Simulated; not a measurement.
Runs of the program on VO2. It takes space group Pnnm (No. 58, orthorhombic). Conventional cell: a = 4.479 Å, b = 4.530 Å, c = 3.038 Å, α = 90.00°, β = 90.00°, γ = 90.00°. V (site symmetry 2/m) is surrounded by 6 O at 1.91 to 1.99 Å. O (site symmetry m) is surrounded by 3 V at 1.91 to 1.99 Å. The cell is a database's computed one.

| task | level | cell | cutoff (eV) | smearing | points for each segment of the path | gap on the mesh (eV) | pressure (GPa) | moment (μB) | relaxed volume (Å³/atom) | largest force (eV/Å) |
| --- | --- | --- | --- | --- | --- | --- | --- | --- | --- | --- |
| single point | PBE | as given | 420 | gaussian 0.012 eV | - | none | -8.6 | 2.00 | - | 0.24 |
| relaxation of cell and atoms | BLYP | relaxed | 420 | fermi-dirac 0.05 eV | - | - | 0.0 | 2.00 | 10.23 | - |
| band structure | r2SCAN | as given | 500 | fermi-dirac 0.05 eV | 14 | none | (a) | 2.00 | - | 0.13 |
| single point | PBE | as given | 420 | gaussian 0.013 eV | - | none | -8.6 | 2.00 | - | 0.24 |
| relaxation of cell and atoms | PBE+D3(BJ) | relaxed | 420 | fermi-dirac 0.05 eV | - | none | 0.0 | 2.00 | 9.77 | - |
| single point | PBE | as given | 420 | gaussian 0.014 eV | - | none | -8.6 | 2.00 | - | 0.24 |

Alike in all rows: potentials or basis built-in PAW; spin collinear, ferromagnetic start; k mesh 6 × 6 × 9.

Fill in the values left out.

(a) -11.8.

Caveats: semilocal functionals often make such compounds metallic where correlation or magnetic order opens a gap, which also shifts bond lengths (some runs); the plane-wave basis is chosen anew once the cell has moved, so the energies of steps on either side of that aren't comparable (some runs); the PAW data sets come from PBE, with cores solved anew for the run's functional, which leaves a small shift of forces and pressure (some runs); the magnetic or orbital state may not be the lowest (some runs); pairwise dispersion overbinds metals, which lowers pressure and volume (some runs).

A gap of «none» marks a metal or a gap under the smearing width.

Wall-clock times with 6 atoms in the input: PBE single point (3 runs), 3.8 to 4.4 s each; r2SCAN band structure, 22 s; PBE+D3(BJ) cell relaxation, 27 s; BLYP cell relaxation, 29 s. They ran on 2 threads of AMD EPYC 9R45 (Zen 5). Launch command: `dft run input.yaml --threads 2 --pin off --max-ram 5632MiB --backend cpu --events-out ev --progress --plain --runs-dir out`. The times give a sense of scale, and aren't a controlled comparison. The hosts were shared, and the program was a development build.
